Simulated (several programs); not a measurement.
Ta₃O₇F (Cmmm): methods side by side

Ta₃O₇F (Cmmm) from a database of computed structures, relaxed with r2SCAN in the unnamed code, was computed with several methods. The symmetry is Cmmm (No. 65, orthorhombic); a = 6.442 Å, b = 10.710 Å, c = 3.843 Å in the conventional setting, 12.05 Å³ an atom. Ta is surrounded by 6 O at 1.92–1.99 Å; Ta is surrounded by 6 O at 1.93–2.07 Å and 1 F at 2.12 Å; O is surrounded by 3 Ta at 1.99–2.07 Å; O is surrounded by 2 Ta at 1.92 Å; O is surrounded by 2 Ta at 1.93 Å; F is surrounded by 2 Ta at 2.12 Å. Spin-unpolarised throughout; all numbers are computed.

```
Ta O F
1.0
     3.22122   -5.35495    0.00000
     3.22122    5.35495    0.00000
     0.00000    0.00000    3.84295
Ta O F
3 7 1
Direct
  0.00000 0.00000 0.00000
  0.69800 0.30200 0.00000
  0.30200 0.69800 0.00000
  0.33759 0.04505 0.00000
  0.04505 0.33759 0.00000
  0.00000 0.00000 0.50000
  0.68528 0.31472 0.50000
  0.31472 0.68528 0.50000
  0.66241 0.95495 0.00000
  0.95495 0.66241 0.00000
  0.50000 0.50000 0.00000
```

Gaps and times are for a single point on this cell; volume and bulk modulus come from each method's own relaxation or energy curve at fixed shape, which is too stiff where a cell has free coordinates or axes. Times are rough, from shared hosts (Arm Neoverse V1; Intel Xeon Platinum 8488C), and each method has its own mesh and cell size. A double dagger marks a value from a curve with shape and coordinates held. Gaps from k meshes are read at a limited set of points (mesh, symmetry points, PBE's band edges), so each method's own least gap may be somewhat smaller. Minimal bases can be far off for gaps. Times of the plane-wave ladder aren't listed, since it ran on unlike processors and cards. GLLB-SC's gap includes the derivative discontinuity. d marks a direct gap, i an indirect one (no mark: not told apart), a dash a value that wasn't computed or didn't pass its checks.

```
                              method              kind  gap (eV)  own volume (Å³/atom)  bulk modulus (GPa)  atoms computed  processor time
                              PBEsol         semilocal         –                 12.03                   –              11               –
light PBE (260 eV and a coarse mesh)  light plane-wave    2.38 i                     –                   –              11             4 s
                                 LDA         semilocal    2.21 i                 11.77                   –              11               –
                                 PBE         semilocal    2.37 i                 12.34                244‡              11               –
                      PBE/SZV (CP2K)       small basis    1.20 i                12.46‡                237‡              11               –
                              r2SCAN         semilocal    2.79 i                 12.05                268‡              11               –
                     PBE/DZVP (CP2K)       small basis    2.25 i                12.11‡                246‡              11               –
                             PBE+SOC         semilocal    2.36 i                     –                   –              11               –
                      GLLB-SC (GPAW)   model potential      4.59                     –                   –              11               –
                               HSE06            hybrid    3.77 i                     –                   –              11               –
                                PBE0            hybrid    4.52 i                     –                   –              11               –
                            DDH-PBE0            hybrid    3.91 i                     –                   –              11               –
                        Hartree-Fock    exact exchange   12.27 i                     –                   –              11               –
```

Against HSE06 (3.77 eV) and with closed or daggered gaps left aside, the nearest gap at the points sampled is that of DDH-PBE0 (+0.14 eV) and the farthest that of Hartree-Fock (+8.50 eV). HSE06 is only a yardstick of convenience, and nearness to it can be luck.

Volumes against r2SCAN's: PBEsol -0.2 %, LDA -2.4 %, PBE +2.4 %.

Only the rows marked +SOC include spin-orbit coupling.
